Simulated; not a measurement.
Runs of the program on BaP2Rh2. Symmetry: I4/mmm, No. 139, tetragonal system. The conventional cell has a = 3.950 Å, b = 3.950 Å, c = 12.791 Å, α = 90.00°, β = 90.00°, γ = 90.00°. Around Ba (site symmetry 4/mmm) lie 8 P at 3.40 Å and 8 Rh at 3.76 Å. Rh (site symmetry -4m2) has 4 P at 2.35 Å as nearest neighbours. P (site symmetry 4mm) has 4 Rh at 2.35 Å as nearest neighbours. The cell is a database's computed one.

```tsv
task	level	spin	cell	k mesh	cutoff (eV)	points for each segment of the path	gap on the mesh (eV)	pressure (GPa)	relaxed volume (Å³/atom)	largest force (eV/Å)
band structure	r2SCAN	off	as given	9 × 9 × 9	500	14	none	-0.5	-	(b)
band structure	revPBE	off	as given	9 × 9 × 9	420	14	none	(d)	-	0.46
relaxation of cell and atoms	RPBE	off	relaxed	9 × 9 × 9	420	-	-	0.0	(a)	-
band structure	PBEsol	SOC, no magnetisation	as given	7 × 7 × 7	420	14	none	-3.3	-	0.08
relaxation of cell and atoms	BLYP	off	relaxed	9 × 9 × 9	420	-	-	0.0	21.37	-
band structure	BLYP	off	as given	9 × 9 × 9	420	14	none	7.9	-	(c)
band structure	RPBE	off	as given	9 × 9 × 9	420	14	none	3.9	-	0.49
relaxation of cell and atoms	revPBE	off	relaxed	9 × 9 × 9	420	-	-	0.0	20.39	0.01
```

Alike in all rows: potentials or basis built-in PAW; smearing fermi-dirac 0.05 eV.

Estimate the missing entries.

(a) 20.55; (b) 0.04; (c) 0.77; (d) 3.2.

Caveats: the PAW data sets come from PBE, with cores solved anew for the run's functional, which leaves a small shift of forces and pressure; spin-orbit coupling is left out, which moves the levels of the heavy elements (some runs); the plane-wave basis is chosen anew once the cell has moved, so the energies of steps on either side of that aren't comparable (some runs).

A k mesh can miss the band edges, and rows without SOC leave out spin-orbit coupling on Ba, Rh.

A gap of «none» marks a metal or a gap under the smearing width.

Runs at the PBE level aren't shown here.

Timing: 8 timed runs behind this (inputs of 5 atoms) took 4.9 to 51 s of wall time each (median 8 s), on 2 threads of AMD EPYC 9R45 (Zen 5). For example: RPBE band structure, 4.9 s; BLYP band structure, 5 s; revPBE cell relaxation, 7.8 s; RPBE cell relaxation, 8.2 s; BLYP cell relaxation, 14 s; PBEsol band structure with spin-orbit coupling, 51 s. Launch command: `dft run input.yaml --threads 2 --pin off --max-ram 5632MiB --backend cpu --events-out ev --progress --plain --runs-dir out`. This isn't a like-for-like benchmark. The hosts were shared, and the program was a development build.
